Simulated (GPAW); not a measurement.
Crystal: Sn.

```
Sn
1.0
    -1.72654    1.77555    2.33834
     1.72654   -1.77555    2.33834
     1.72654    1.77555   -2.33834
Sn
1
Direct
  0.00000 0.00000 0.00000
```

This isn't the form of Sn at room conditions, which is tetragonal (white tin).

| Quantity | Value |
| --- | --- |
| Program | GPAW 26.7.0 |
| Task | relaxation of cell and atoms |
| Functional | PBEsol |
| Dispersion | D4 |
| Potentials or basis | PAW data sets generated in the run's folder for this functional |
| Cutoff | 600 eV |
| Basis | pw |
| k mesh | 8 × 8 × 8 |
| Occupations | fermi-dirac, width 0.05 eV |
| Spin | no spin polarisation |

At the start: pressure -5.2 GPa; volume 28.67 Å³/atom.

Q: Where does the relaxation end?

A: Over 30 steps the energy falls by 72.5 meV/atom and the volume is 25.44 Å³/atom (-11.3 %); space group Immm (No. 71, to 0.05 Å).

Step by step:
```csv
step,energy change (eV),largest force (eV/Å),pressure (GPa),volume (Å³)
1,0.0000,0.0000,-5.22,28.67
2,-0.0317,0.0000,-3.68,27.55
3,-0.0567,0.0000,0.78,25.30
4,-0.0582,0.0000,0.07,25.57
5,-0.0603,0.0000,-0.37,25.72
6,-0.0620,0.0000,-0.41,25.71
7,-0.0624,0.0000,-0.16,25.60
8,-0.0633,0.0000,0.44,25.36
9,-0.0655,0.0000,1.32,25.02
10,0.0546,0.0000,11.05,22.18
11,-0.0679,0.0000,-1.71,26.19
12,-0.0719,0.0000,0.03,25.37
13,-0.0717,0.0000,-0.26,25.50
14,-0.0720,0.0000,-0.14,25.45
15,-0.0721,0.0000,-0.07,25.41
16,-0.0721,0.0000,-0.10,25.43
17,-0.0721,0.0000,-0.14,25.44
18,-0.0721,0.0000,-0.16,25.45
19,-0.0721,0.0000,-0.18,25.46
20,-0.0721,0.0000,-0.19,25.47
21,-0.0721,0.0000,-0.19,25.47
22,-0.0721,0.0000,-0.20,25.47
23,-0.0721,0.0000,-0.21,25.48
24,-0.0722,0.0000,-0.23,25.49
25,-0.0722,0.0000,-0.26,25.50
26,-0.0722,0.0000,-0.30,25.52
27,-0.0723,0.0000,-0.32,25.53
28,-0.0724,0.0000,-0.29,25.53
29,-0.0725,0.0000,-0.18,25.49
30,-0.0725,0.0000,-0.05,25.44
```

Final structure:
```
Sn
1.0
    -1.75563    1.72626    2.09838
     1.75563   -1.72626    2.09838
     1.75563    1.72626   -2.09838
Sn
1
Direct
  0.00000 0.00000 0.00000
```

Caveat: the real-space grid changes only in steps as the cell moves; pairwise dispersion overbinds metals, which lowers pressure and volume.

The PBEsol+D4 cell relaxation behind this needed 5.3 min of wall time on one thread of Arm Neoverse V2. The host was shared, so the time is rough.
